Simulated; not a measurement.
All numbers below come from DFT PBE, scalar-relativistic, plane waves, PAW. Settings: cutoff 420 eV, Γ-centred meshes spaced at most about 0.3 Å⁻¹ (2π included), Gaussian smearing. No spin polarisation.

All energies are static (0 K, no zero-point motion).

Compare these two cells of AlGaAs₂, each relaxed at this level.

A.

```xyz
4
Lattice="2.0286 1.1712 6.6218 -2.0286 1.1712 6.6218 0.0000 -2.3425 6.6218" Properties=species:S:1:pos:R:3 pbc="T T T"
Al    0.0000    0.0000   19.8602
Ga    0.0000    0.0000    9.9354
As    0.0000    0.0000    2.4767
As    0.0000    0.0000   12.4249
```

B.

```xyz
4
Lattice="4.0457 0.0000 0.0000 -2.0228 3.5037 0.0000 0.0000 0.0000 6.6596" Properties=species:S:1:pos:R:3 pbc="T T T"
Al    0.0000    0.0000    3.3219
Ga    2.0228    1.1679    0.0051
As    2.0228    1.1679    2.4997
As    0.0000    0.0000    5.8142
```

Task: Which is lower in energy, and by how much?

Result: A is lower, by 8 meV/atom. A has Al and Ga ordered on zinc blende sites, space group R3m (No. 160), 23.6 Å³/atom and a gap of 0.68 eV on its mesh; B has Al and Ga ordered on wurtzite sites, space group P3m1 (No. 156), 23.6 Å³/atom and a gap of 0.60 eV. In A, Al is surrounded by 4 As at 2.48 Å; around Ga lie 4 As at 2.49 Å; around As on its first site lie 1 Al at 2.48 Å and 3 Ga at 2.49 Å; 1 more site not described. In B, Al has 4 As at 2.48–2.49 Å; Ga is surrounded by 4 As at 2.49 Å; around As on its first site lie 3 Al at 2.48 Å and 1 Ga at 2.49 Å; 1 more site not described. Origin: A, reached from a Materials Project cell; B, invented. Shaken at random and relaxed again, B came back.

Kohn–Sham gaps at this level usually fall short of measured ones. Cells without such a test can be saddle points.
